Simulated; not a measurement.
# 4 guesses for AlFe and where they end

The calculation used DFT PBE, scalar-relativistic, plane waves, PAW. Settings: cutoff 420 eV, Γ-centred meshes spaced at most about 0.3 Å⁻¹, and about 0.25 Å⁻¹ or finer for metals (2π included), Gaussian smearing. Collinear spin in cells that started with moments and kept them past the coarse steps, no spin elsewhere.

Each guess was relaxed in cell and atoms at zero pressure, within the symmetry of its start. These are static total energies at zero pressure. Coordination counts all near atoms (those within 1.25 times the shortest distance at each site; a plus sign parts nearer from farther groups).

```csv
guess,made from,start group,V start (Å³/atom),end group,V end (Å³/atom),coordination at the end,gap on mesh (eV),largest moment (μB),E over the lowest end (meV/atom)
1,a cell as deposited in COD,Pm-3m,12.3,Pm-3m (caesium chloride),11.9,"Al 8+6, Fe 8+6",0,0.7,0
2,WN type,Fm-3m,10.9,?,?,?,?,?,?
3,random cell,Cccm,16.0,Cccm,13.5,"Al 8+4, Fe 6+8",0,2.1,349
4,random cell,I4_1/amd,13.8,I4_1/amd,12.6,"Al 8+6, Fe 8+6",0,2.0,124
```

Guess 2 as it starts:

```cif
data_structure
_symmetry_space_group_name_H-M 'P 1'
_symmetry_Int_Tables_number 1
_cell_length_a 3.1364
_cell_length_b 3.1364
_cell_length_c 3.1364
_cell_angle_alpha 60.000
_cell_angle_beta 60.000
_cell_angle_gamma 60.000
_cell_volume 21.82
loop_
_atom_site_label
_atom_site_type_symbol
_atom_site_fract_x
_atom_site_fract_y
_atom_site_fract_z
_atom_site_occupancy
Al1 Al 0.50000 0.50000 0.50000 1
Fe1 Fe 0.00000 0.00000 0.00000 1
```

Question: Predict the end of this guess and its energy over the lowest end.

Answer: It ends in the rock salt type, space group Fm-3m (No. 225), with a = 4.912 Å, 14.8 Å³/atom and no gap, with moments up to 2.1 μB. It lies 0.71 eV/atom over the lowest end, above guess 3 and so the highest of the set. Counting all near atoms, this end has Al 6, Fe 6 and the lowest (guess 1) has Al 8+6, Fe 8+6.

```xyz
2
Lattice="0.0000 2.4562 2.4562 2.4562 0.0000 2.4562 2.4562 2.4562 0.0000" Properties=species:S:1:pos:R:3 pbc="T T T"
Al    2.4562    2.4562    2.4562
Fe    0.0000    0.0000    0.0000
```

Energies over the elements count from the elements' standard structures at the same level, with no fitted energy shifts.

Question: Is the lowest end bound against the elements?

Answer: Yes: its formation energy is −0.32 eV/atom. A negative formation energy is needed for stability but isn't enough: competing phases decide.

The magnetic state reached may not be the lowest. Cells relaxed within their symmetry can be saddle points. Some structure types and database cells were kept out of the candidates from the start, so a known form may be missing.

Cost: 4 of the runs behind this (PBE cell relaxation; inputs of 2 to 4 atoms) needed 43 s to 7 min of wall time each, on one thread of Arm Neoverse V1. Launch command: `dft run input.yaml --threads 1 --pin off --max-ram 2560MiB --backend cpu --events-out ev --progress --plain --runs-dir out`. The hosts were shared, so the times are rough. The program was a development build.
